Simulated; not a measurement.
The following input was run with an electronic-structure code.

```yaml
crystal:
  lattice:
    - [3.2093868902, 0.0, 0.0]
    - [0.0, 3.2093868902, 0.0]
    - [0.0, 0.0, 3.2093868902]
  atoms:
    - { symbol: Sc, position: [0.5, 0.5, 0.5] }
    - { symbol: Cu, position: [0.0, 0.0, 0.0] }
basis:
  ecutwfc: 420
kpoints:
  mp_grid: { grid: [14, 14, 14] }
  band_path:
    path:
      - [[0.0, 0.0, 0.0], [0.0, 0.5, 0.0], [0.5, 0.5, 0.0], [0.0, 0.0, 0.0], [0.5, 0.5, 0.5], [0.0, 0.5, 0.0]]
      - [[0.5, 0.5, 0.5], [0.5, 0.5, 0.0]]
    npoints: 14
hamiltonian:
  xc: pbesol
scf:
  occupations: { method: gaussian, width: 0.1 }
  n_extra_bands: 6
output:
  forces: true
  stress: true
  eigenvalues: true
  populations: true
  dos: { projected: true, de: 0.02, nscf_kmesh: { grid: [21, 21, 21] } }
  bader: true
```

Run as
```bash
dft run input.yaml --threads 1 --pin off --max-ram 2560MiB --backend cpu --events-out ev --progress --plain --runs-dir out
```

Method: DFT PBEsol, scalar-relativistic, plane waves, PAW.

Part of what the program printed, abridged (iterations and final results):

```
SCF iter   1: F=—  HF=-8700.696894 eV  |F-HF|=—  |Δ(HF+E_count)|=         —  Δρ=1.44e-2  dr2=4.10e-2  ethr=1.77e-3  ⟨swp⟩=3.5  Hψ=9452  notcnv=0
SCF iter   2: F=—  HF=-8700.689056 eV  |F-HF|=—  |Δ(HF+E_count)|=   7.84e-3  Δρ=3.20e-3  dr2=3.97e-3  ethr=1.37e-4  ⟨swp⟩=2.0  Hψ=4625  notcnv=0  defer=42
SCF iter   3: F=—  HF=-8700.687693 eV  |F-HF|=—  |Δ(HF+E_count)|=   1.36e-3  Δρ=1.03e-3  dr2=4.60e-4  ethr=1.32e-5  ⟨swp⟩=2.3  Hψ=3370  notcnv=0  defer=42
SCF iter   4: F=—  HF=-8700.687527 eV  |F-HF|=—  |Δ(HF+E_count)|=   1.65e-4  Δρ=1.53e-4  dr2=6.69e-6  ethr=1.53e-6  ⟨swp⟩=2.1  Hψ=3489  notcnv=0  defer=42
SCF iter   5: F=—  HF=-8700.687529 eV  |F-HF|=—  |Δ(HF+E_count)|=   2.23e-6  Δρ=1.54e-5  dr2=4.09e-8  ethr=2.23e-8  ⟨swp⟩=2.0  Hψ=3148  notcnv=0  defer=43
SCF iter   6: F=-8700.687529 eV  HF=-8700.687529 eV  |F-HF|=1.07e-9  |Δ(HF+E_count)|=   4.70e-9  Δρ=2.20e-6  dr2=8.72e-10  ethr=1.36e-10  ⟨swp⟩=5.5  Hψ=9534  notcnv=0
SCF 1 converged in 6 iterations: F = -8700.687529 eV  dr2 = 8.72e-10
SCF converged after 6 iterations
Free energy (F): -8700.687529 eV
Harris-Foulkes:  -8700.687529 eV  (|F-HF|=1.07e-9)
Internal energy: -8700.681475 eV  (E = F + TS)
E sigma→0 (E₀):  -8700.684502 eV
Entropy (-TS):   -0.006054 eV (-3.027 meV/atom)
Fermi energy:    13.166376 eV
--- Per-component energies (eV) ---
  E_band       = -562.258785
  E_kinetic    = 561.846115
  E_local      = -5539.464688  (includes V_loc(G=0)·N_el)
  E_nonlocal   = 469.763568
  E_hartree    = 2374.334274
  E_xc         = -193.345020
  E_vxc        = -245.231749  (∫ρ·V_xc dr)
  E_paw        = -2554.181128  (= ΣΔE_a)
  E_vpaw       = -557.843640  (= ΣTr[D̂ρ^β])
  E_aug_tail   = 0.000236  (compensation charges beyond the density's cutoff)
  E_ewald      = -3819.970060
  E_core_change = 0.335227  (= ΣΔE_core)
  E_smearing   = -0.006054  (= −TS)
--- Forces (eV/Å), atoms counted from 1 ---
  atom   1  Sc     0.00000000     0.00000000     0.00000000
  atom   2  Cu     0.00000000     0.00000000     0.00000000
--- Stress (GPa, compression-positive) ---
       -0.002801       0.000000       0.000000
        0.000000      -0.002801       0.000000
        0.000000       0.000000      -0.002801
  P = ⅓ Tr σ = -0.0028 GPa (-0.028 kbar)
--- Band table (eV; the first three rows and the last of 120) ---
  k-point 0: bands = ["-99.5884", "-57.0950", "-57.0950", "-57.0950", "-36.1885", "-14.7876", "-14.7876", "-14.7876", "5.8875", "9.1904", "9.1904", "10.1166", "10.1166", "10.1166", "13.7214", "13.7214", "16.5230", "16.5230", "16.5230", "20.1267", "20.1267"]
  k-point 1: bands = ["-99.5884", "-57.0952", "-57.0950", "-57.0950", "-36.1872", "-14.8017", "-14.7865", "-14.7865", "5.9741", "9.2105", "9.2155", "10.1105", "10.1105", "10.1218", "13.7098", "13.7186", "16.3661", "16.3661", "16.5180", "19.7330", "20.3651"]
  k-point 2: bands = ["-99.5884", "-57.0956", "-57.0950", "-57.0950", "-36.1835", "-14.8408", "-14.7833", "-14.7833", "6.2299", "9.2678", "9.2854", "10.0938", "10.0938", "10.1365", "13.6743", "13.6767", "15.9957", "15.9957", "16.5038", "18.8848", "20.9820"]
  k-point 119: bands = ["-99.5881", "-57.0976", "-57.0976", "-57.0976", "-36.1117", "-14.9895", "-14.9895", "-14.9895", "9.6297", "9.6297", "9.6297", "10.4955", "10.4955", "11.6174", "11.6174", "11.6174", "16.4193", "17.2885", "17.2885", "19.6786", "19.6786"]
--- Löwdin populations: 2 sites ---
  site symbol q [e]
     0     Sc     10.9428
     1     Cu     18.7394
  spilling = 0.010592 (of n_electrons = 30.000000)
--- Bader charges: 2 sites ---
  site symbol charge [e]  shift [e]
     0     Sc      1.3527     0.0003
     1     Cu     -1.3527     0.0003
  estimated error of the sums over rays = 2.6e-4 e
```

The calculation finished and met its thresholds.

Time: 17 s on 1 thread of Arm Neoverse V2, with other jobs on the host, peak memory 0.39 GiB.